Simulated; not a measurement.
ZnSiAs2 (I-42d): zone-centre phonons and dielectric response

Perturbation theory with PBEsol in a plane-wave code on the PBEsol cell, ground state and force constants on a 6×6×6 mesh. The values are computed, spin-unpolarised, and not measurements.

The symmetry is I-42d (No. 122, tetragonal); a = 5.587 Å, c = 10.914 Å in the conventional setting, 21.29 Å³ an atom. Zn is surrounded by 4 As at 2.44 Å; Si is surrounded by 4 As at 2.37 Å; As is surrounded by 2 Si at 2.37 Å and 2 Zn at 2.44 Å.

```cif
data_structure
_symmetry_space_group_name_H-M 'I-42d'
_symmetry_Int_Tables_number 122
_cell_length_a 5.5866
_cell_length_b 5.5866
_cell_length_c 10.9138
_cell_angle_alpha 90.000
_cell_angle_beta 90.000
_cell_angle_gamma 90.000
_cell_volume 340.62
loop_
_atom_site_label
_atom_site_type_symbol
_atom_site_symmetry_multiplicity
_atom_site_Wyckoff_symbol
_atom_site_fract_x
_atom_site_fract_y
_atom_site_fract_z
_atom_site_occupancy
Zn1 Zn 4 a 0.00000 0.00000 0.00000 1
Si1 Si 4 b 0.50000 0.50000 0.00000 1
As1 As 8 d 0.73938 0.75000 0.12500 1
```

Optical modes without the longitudinal term:
```json
{"ω (cm⁻¹)": "72", "degeneracy": "2", "IR intensity, summed over the level ((D/Å)²/amu)": "0.01"}
{"ω (cm⁻¹)": "106", "degeneracy": "1", "IR intensity, summed over the level ((D/Å)²/amu)": "0.00"}
{"ω (cm⁻¹)": "107", "degeneracy": "1", "IR intensity, summed over the level ((D/Å)²/amu)": "0.03"}
{"ω (cm⁻¹)": "125", "degeneracy": "2", "IR intensity, summed over the level ((D/Å)²/amu)": "0.31"}
{"ω (cm⁻¹)": "197", "degeneracy": "1", "IR intensity, summed over the level ((D/Å)²/amu)": "0.00"}
{"ω (cm⁻¹)": "198", "degeneracy": "1", "IR intensity, summed over the level ((D/Å)²/amu)": "0.00"}
{"ω (cm⁻¹)": "205", "degeneracy": "2", "IR intensity, summed over the level ((D/Å)²/amu)": "2.85"}
{"ω (cm⁻¹)": "219", "degeneracy": "1", "IR intensity, summed over the level ((D/Å)²/amu)": "0.00"}
{"ω (cm⁻¹)": "234", "degeneracy": "2", "IR intensity, summed over the level ((D/Å)²/amu)": "2.90"}
{"ω (cm⁻¹)": "236", "degeneracy": "1", "IR intensity, summed over the level ((D/Å)²/amu)": "0.00"}
{"ω (cm⁻¹)": "242", "degeneracy": "1", "IR intensity, summed over the level ((D/Å)²/amu)": "2.88"}
{"ω (cm⁻¹)": "370", "degeneracy": "2", "IR intensity, summed over the level ((D/Å)²/amu)": "0.08"}
{"ω (cm⁻¹)": "373", "degeneracy": "1", "IR intensity, summed over the level ((D/Å)²/amu)": "8.78"}
{"ω (cm⁻¹)": "389", "degeneracy": "1", "IR intensity, summed over the level ((D/Å)²/amu)": "0.00"}
{"ω (cm⁻¹)": "390", "degeneracy": "2", "IR intensity, summed over the level ((D/Å)²/amu)": "16.56"}
```

The zone-centre optical frequencies run from 72 to 390 cm⁻¹, none imaginary (the rest of the zone wasn't tested). With the long-range field the highest mode reaches 400 cm⁻¹. By the program's warning the force constants, and with them frequencies and ε⁰, aren't converged on this mesh. Of the real levels 9 are infrared active, the strongest at 390 cm⁻¹.

The clamped-ion dielectric constant comes out as 12.91 along x and y, 13.23 along z. With the ions relaxed, ε⁰ is 14.5 along x and y, 14.7 along z. Born charges, averaged over directions: Zn +1.72, Si +1.82, As -1.77 e.

Wall times: PBE band structure (8 atoms), 24 s; PBEsol relaxation (8 atoms), 37 s; PBE relaxation (8 atoms), 40 s; PBEsol phonon run, 15 min. They ran on 2 threads of AMD EPYC 7R13 (Zen 3). Launch command: `dft run input.yaml --threads 2 --pin off --max-ram 20275MiB --backend cpu --events-out ev --progress --plain --runs-dir out`. This isn't a like-for-like benchmark. The hosts were shared, and the program was a development build.
